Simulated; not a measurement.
## Energy ranking of Si3N4 structures

The calculation used DFT PBE, scalar-relativistic, plane waves, PAW. Settings: cutoff 420 eV, Γ-centred meshes no coarser than 0.19 Å⁻¹ for metals and 0.3 Å⁻¹ for insulators (2π included), Gaussian smearing.

Temperature and zero-point effects are left out. Larger cells and other orderings weren't all tried, so the list isn't exhaustive. No run is spin-polarised.

```tsv
#	started from	space group	atoms	V (Å³/atom)	ΔE (meV/atom)	gap on mesh (eV)
1	database cell	P6_3/m (No. 176)	14	10.6	0	4.27
2	database cell	I-43d (No. 220)	14	9.8	99	4.04
3	database cell	Fd-3m (No. 227)	14	8.4	143	3.34
```

The lowest structure: Space group P6_3/m (No. 176), hexagonal, a = 7.664 Å, c = 2.926 Å. Around Si lie 4 N at 1.74–1.75 Å; N on Wyckoff site d (2 atoms of the primitive cell) is coordinated by 3 Si at 1.74 Å; around N on Wyckoff site h (6 atoms of the primitive cell) lie 3 Si at 1.75 Å. Its energy against the elements is -1.060 eV/atom. Energies over the elements count from the lowest elemental structures computed at the same level (N₂ as a molecule), with no empirical corrections.

```
Si N
1.0
     7.66359    0.00000    0.00000
    -3.83180    6.63687    0.00000
     0.00000    0.00000    2.92648
Si N
6 8
Direct
  0.23107 0.82497 0.75000
  0.40610 0.23107 0.25000
  0.82497 0.59390 0.25000
  0.17503 0.40610 0.75000
  0.59390 0.76893 0.75000
  0.76893 0.17503 0.25000
  0.33333 0.66667 0.75000
  0.66667 0.33333 0.25000
  0.96916 0.67000 0.75000
  0.29916 0.96916 0.25000
  0.67000 0.70084 0.25000
  0.33000 0.29916 0.75000
  0.03084 0.33000 0.25000
  0.70084 0.03084 0.75000
```

The second: Space group I-43d (No. 220), cubic, a = 6.490 Å. Si has 4 N at 1.76 Å; N has 3 Si at 1.76 Å.

(1) Which structure would take over first under pressure, if all were incompressible?

Answers

(1) Number 3, Fd-3m (No. 227), has the least ΔE/ΔV: 143 meV/atom over 10.63 − 8.44 Å³/atom, about 10 GPa. This crude estimate ignores compression.

Cost: 8 of the runs behind this (inputs of 2 to 14 atoms) took 1.4 to 42 s of wall time each (median 15 s), on 1 to 4 threads of various Arm Neoverse and Intel Xeon processors (where recorded). For example: PBE cell relaxation (5 runs, 2 to 14 atoms), 8.6 to 42 s each on 1 to 4 threads; PBE relaxation (2 atoms), 25 s on one thread. Launch command of the longest: `dft run input.yaml --threads 1 --pin off --max-ram 2560MiB --backend cpu --events-out ev --progress --plain --runs-dir out`. The times give a sense of scale, and aren't a controlled comparison. Some hosts were shared, and the program was a development build.
